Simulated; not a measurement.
## Field gradients at the nuclei of SrAlSiH

```
CELL_PARAMETERS angstrom
4.22939 0.00000 0.00000
-2.11470 3.66276 0.00000
0.00000 0.00000 4.96478
ATOMIC_POSITIONS crystal
Sr 0.00000 0.00000 0.00018
Al 0.66667 0.33333 0.46043
Si 0.33333 0.66667 0.55473
H 0.66667 0.33333 0.10765
```

Atom numbers follow the list: Sr1, Al2, Si3, H4.

The cell is the one relaxed in the Materials Project (mp-570485), not relaxed further here; entries there can be hypothetical.

Levels of theory: DFT, PBE, all-electron PAW with datasets made for the crystal, scalar-relativistic; DFT, PBE, PAW with the program's default frozen-core files, scalar-relativistic.

For the crystal-made all-electron datasets (AE datasets): a Γ-centred 7×7×5 k mesh, Fermi–Dirac smearing of 0.02 eV, cutoff 240 eV (chosen by the program for this cell), no spin polarisation. PAW takes a cutoff of 420 eV at this cell. The runs share mesh, smearing and spin set-up.

No spin–orbit coupling: at heavy atoms the gradients can be off by tens of per cent for that reason.

Vzz is the principal value of largest size of the traceless field-gradient tensor, in 10²¹ V/m², and η = (Vxx − Vyy)/Vzz with |Vzz| ≥ |Vyy| ≥ |Vxx|.

Q: Give the field gradient at each independent site.

A: 
| site | site symmetry | Vzz (η), AE datasets | Vzz (η), PAW |
| --- | --- | --- | --- |
| Sr1 | 3m. | 2.57 (η = 0.00) | 2.61 (η = 0.00) |
| Al2 | 3m. | 1.81 (η = 0.00) | 1.78 (η = 0.00) |
| Si3 | 3m. | -1.11 (η = 0.00) | -1.06 (η = 0.00) |
| H4 | 3m. | 0.40 (η = 0.00) | 0.41 (η = 0.00) |

Q: Taking Q(Al-27) = 0.147 b, what quadrupole coupling constant follows at Al2 from AE datasets?

A: Cq = eQVzz/h = 24.180 MHz × 0.147 × (1.81) = 6.43 MHz.

Of two timed runs behind this (inputs of 4 atoms), the shorter took 33 s of wall time and the longer 46 s, on one thread (processor not recorded). Launch command: `dft run input.yaml --threads 1 --pin off --max-ram 3072MiB --backend cpu --events-out ev --progress --plain --runs-dir out`. The program was a development build.
